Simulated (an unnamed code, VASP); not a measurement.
SiNi3 in VASP and in the unnamed code

The input INCAR:

```
PREC = Accurate
ENCUT = 600
EDIFF = 1E-6
ISMEAR = 0
SIGMA = 0.1
LREAL = F
LASPH = T
NELM = 100
ALGO = Normal
ISIF = 3
LWAVE = F
LCHARG = F
GGA = PS
IBRION = 2
NSW = 100
EDIFFG = -0.005
```

The input KPOINTS:

```
regular mesh
0
Gamma
  12 12 12
```

The input POSCAR:

```
SiNi3
1.0
    3.4614637898      0.0000000000      0.0000000000
    0.0000000000      3.4614637898      0.0000000000
    0.0000000000      0.0000000000      3.4614637898
Si Ni
1 3
Direct
    0.0000000000      0.0000000000      0.0000000000
    0.0000000000      0.5000000000      0.5000000000
    0.5000000000      0.0000000000      0.5000000000
    0.5000000000      0.5000000000      0.0000000000
```

Input for the unnamed code:

```yaml
crystal:
  lattice:
    - [3.4614637658, 0.0, 0.0]
    - [0.0, 3.4614637658, 0.0]
    - [0.0, 0.0, 3.4614637658]
  atoms:
    - { symbol: Si, position: [0.0, 0.0, 0.0] }
    - { symbol: Ni, position: [0.0, 0.5, 0.5] }
    - { symbol: Ni, position: [0.5, 0.0, 0.5] }
    - { symbol: Ni, position: [0.5, 0.5, 0.0] }
basis:
  ecutwfc: 420
kpoints:
  mp_grid: { grid: [12, 12, 12] }
hamiltonian:
  xc: pbesol
scf:
  occupations: { method: gaussian, width: 0.1 }
output:
  forces: true
  stress: true
  eigenvalues: true
relax:
  adjacent_minimum: "off"
  f_tol: 0.005
  max_steps: 80
  cell: { stress_tol: 0.05 }
```

Alike in both runs: task relaxation of cell and atoms; functional PBEsol; k mesh 12 × 12 × 12; occupations gaussian, width 0.1 eV; no spin polarisation.

```csv
,VASP,unnamed code
version,VASP 6.6.1,unnamed code
potentials or method,"VASP PAW PBE potentials, release 64 (Si, Ni)","scalar-relativistic, plane waves, PAW"
plane-wave cutoff (eV),600,420
valence electrons in the cell,34,58
```

|  | VASP | unnamed code | unnamed code less VASP |
| --- | --- | --- | --- |
| gap on the k mesh at the Fermi level, each at its own relaxed structure (eV) | none | none | - |
| relaxed volume (Å³/atom) | 10.37 | 10.37 | +0.001 |
| relaxed cell length with the largest relative difference (Å) | 3.461 | 3.461 | +0.0002 |

A gap of «none» marks a metal or a gap that the smearing closes. The two sets of potentials don't hold the same shells in valence.

Caveats: the PAW data sets were made with another functional, which shifts forces and pressure a little (VASP). Spin polarisation is off, so any magnetic state and its effect on volume and gap are missing.
